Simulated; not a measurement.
What does this script print? It uses an electronic-structure code, Python API.

`POSCAR`
```text
V3Ga
1.0
   1.57687000   -2.09343400    0.00000000
   1.57687000    2.09343400    0.00000000
   0.00000000    0.00000000    8.41800900
V Ga
3 1
Direct
   0.50000000    0.50000000    0.74407100
   0.00000000    0.00000000    0.50000000
   0.50000000    0.50000000    0.25592900
   0.00000000    0.00000000    0.00000000
```

`v3ga.py`
```python
"""Write the input file for V3Ga without running it."""

import logging
import sys

import dft
from ase.io import read

logging.basicConfig(stream=sys.stdout, format="%(levelname)s:%(name)s:%(message)s")
logger = logging.getLogger("run")
logger.setLevel(logging.INFO)

KMESH = (8, 8, 3)
OCCUPATIONS = "fermi_dirac"
WIDTH_EV = 0.15
SCF_TOL = 1e-08

atoms = read("POSCAR", format="vasp")
system = dft.Crystal.from_ase(atoms).moments(V=1.5)

model = (
    system.calculation()
    .pseudopotentials("paw")
    .kpoints(mesh=KMESH)
    .occupations(OCCUPATIONS, width=WIDTH_EV)
    .spin("collinear")
    .scf(tolerance=SCF_TOL)
)
text = model.to_yaml()
print(text)
print("sections:", sorted(model.input().to_dict()))
```

```console
$ python v3ga.py
crystal:
  lattice:
    - [1.57687, -2.093434, 0.0]
    - [1.57687, 2.093434, 0.0]
    - [0.0, 0.0, 8.418009]
  atoms:
    - { symbol: V, position: [0.5, 0.5, 0.744071] }
    - { symbol: V, position: [0.0, 0.0, 0.5] }
    - { symbol: V, position: [0.5, 0.5, 0.255929] }
    - { symbol: Ga, position: [0.0, 0.0, 0.0] }
kpoints:
  mp_grid:
    grid: [8, 8, 3]
hamiltonian:
  pseudopotentials:
    kind: paw
magnetization:
  spin_polarized: true
  per_species:
    V: 1.5
scf:
  convergence:
    dr2_threshold: 1.0e-08
  occupations:
    method: fermi_dirac
    width: 0.15

sections: ['crystal', 'hamiltonian', 'kpoints', 'magnetization', 'scf']
```

The input is only written out: it wasn't run, and its settings aren't tested. The structure comes from a database and needn't be a stable phase.

Cost: the run behind this (4 atoms in its input) took 0.6 s of wall time on one thread of Intel Xeon 6975P-C (Granite Rapids). The host was shared, so the time is rough. The program was a development build.
